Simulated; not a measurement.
SiC (Moissanite 3C) under changes of volume

One of the cells (10.346 Å³/atom); the others are scaled copies at fixed shape and fractional positions:

```
Si C
1.0
     0.00000    2.17900    2.17900
     2.17900    0.00000    2.17900
     2.17900    2.17900    0.00000
Si C
1 1
Direct
  0.00000 0.00000 0.00000
  0.75000 0.75000 0.75000
```

| Item | Value |
| --- | --- |
| Program | unnamed code |
| Functional | HF |
| Potentials or basis | built-in PAW |
| Cutoff | 420 eV (not typed: the program's choice for these potentials) |
| k mesh | 5 × 5 × 5 |
| Occupations | fermi-dirac, width 0.05 eV |
| Spin | no spin polarisation |

| volume (Å³/atom) | energy over the lowest point (meV/atom) | pressure (GPa) | gap on the mesh (eV) |
| --- | --- | --- | --- |
| 9.725 | 37.89 | 18.8 | 9.39 |
| 9.932 | ? | ? | ? |
| 10.139 | 5.26 | 6.8 | 9.33 |
| 10.346 | 0.00 | 1.5 | 9.30 |
| 10.553 | 1.19 | -3.3 | 9.27 |
| 10.760 | 8.32 | -7.6 | 9.24 |
| 10.967 | 20.78 | -11.6 | 9.21 |

Problem. What does the run at 9.932 Å³/atom give?

Solution. Energy over the lowest point 17.72 meV/atom; pressure 12.5 GPa; gap on the mesh 9.36 eV.

Worked out: A Birch-Murnaghan fit of order 3 (a polynomial in V^(-2/3)) to the other rows has its minimum at 10.41 Å³/atom with B0 = V·E''(V) = 245 GPa and B' = 3.8. It gives 17.66 meV/atom at 9.932 Å³/atom, against the run's 17.72, and -dE/dV = 12.5 GPa, against 12.5. A straight line through the other rows of the gap, of slope -1.5 eV per unit of ln V, gives 9.36 eV, against the run's 9.36.

Energies are extrapolated to zero smearing.

Caveats: all runs use coarse meshes; odd divisions of the mesh miss points on the zone boundary, where band edges often lie, so the gap on the mesh can be too wide; the PAW data sets come from PBE, with cores solved anew for the run's functional, which leaves a small shift of forces and pressure; the thresholds are loose for stress.

A mesh can miss the band edges.

Time and hardware: 7 timed runs behind this (HF single point; inputs of 2 atoms) took 4.1 to 5.1 s of wall time each (median 4.4 s), on 2 threads of AMD EPYC 7B13 (Zen 3). Launch command: `dft run input.yaml --threads 2 --pin off --max-ram 5632MiB --backend cpu --events-out ev --progress --plain --runs-dir out`. The hosts were shared, and the program was a development build.
